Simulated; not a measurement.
**RbTi₂P₃O₁₂: which input changes reach the field gradients?**

Cell: a Materials Project structure (computed, not necessarily an observed phase), taken as it stands.

Space group R-3c:H (No. 167); a = 8.4390, c = 23.8032 Å, γ = 120.00°.

```csv
site,Wyckoff,site symmetry,x,y,z
Rb,6b,-3.,0.0000,0.0000,0.0000
Ti,12c,3.,0.0000,0.0000,0.8492
P,18e,.2,0.6132,0.9465,0.4167
O13,36f,1,0.1847,0.7290,0.4676
O25,36f,1,0.3644,0.8675,0.5652
```

One atom of each set is listed; the run and its k-mesh use a cell of 36 atoms with edges of 9.31, 9.31, 9.31 Å.

Reference run. Computed with an electronic-structure code: DFT, PBE, plane waves and PAW, scalar-relativistic, 420 eV cutoff, Γ-centred 3×3×3 k-points, Fermi–Dirac smearing 0.02 eV.

It gives V_zz (10²¹ V/m²) O25 9.99 (η 0.07), Rb -7.25 (η 0.00), P -0.76 (η 0.97), among others. Each of these runs changes the input as listed (caps on SCF iterations aside):

A. total_charge: not typed → 1; scf.initial_density.chi_scale: not typed → 0.1
B. scf.eigensolver.kind: not typed → davidson; basis.precision: not typed → f64

Problem. How does each run end, and how far do the gradients move?

Solution. 

| run | O25 V_zz (η) | Rb V_zz (η) | P V_zz (η) | largest change of a gradient tensor, all atoms | note |
| --- | --- | --- | --- | --- | --- |
| A | 9.37 (0.14) | -6.87 (0.00) | -0.76 (0.95) | 0.88 | converged; cell charge +1 on a uniform background; no gap left; odd number of electrons without spin polarisation |
| B | 9.99 (0.07) | -7.25 (0.00) | -0.76 (0.97) | 0.00 | converged |

Run A moves them most, on O25 (V_zz from 9.99 to 9.37).

In run A the shift comes from total_charge: the other keys steer the path to self-consistency or leave the density as it is.

On the reference run: Without spin–orbit coupling (the program notes it for Rb) the gradients can shift by some per cent, and by up to a factor of two, as the program warns.

Timing: 3 timed runs behind this (inputs of 36 atoms) took 36 to 44 s of wall time each, on one thread of Intel Xeon 6975P-C (Granite Rapids). Launch command: `dft run input.yaml --threads 1 --pin off --max-ram 2560MiB --backend cpu --events-out ev --progress --plain --runs-dir out`. The hosts were shared, so the times are rough. The program was a development build.
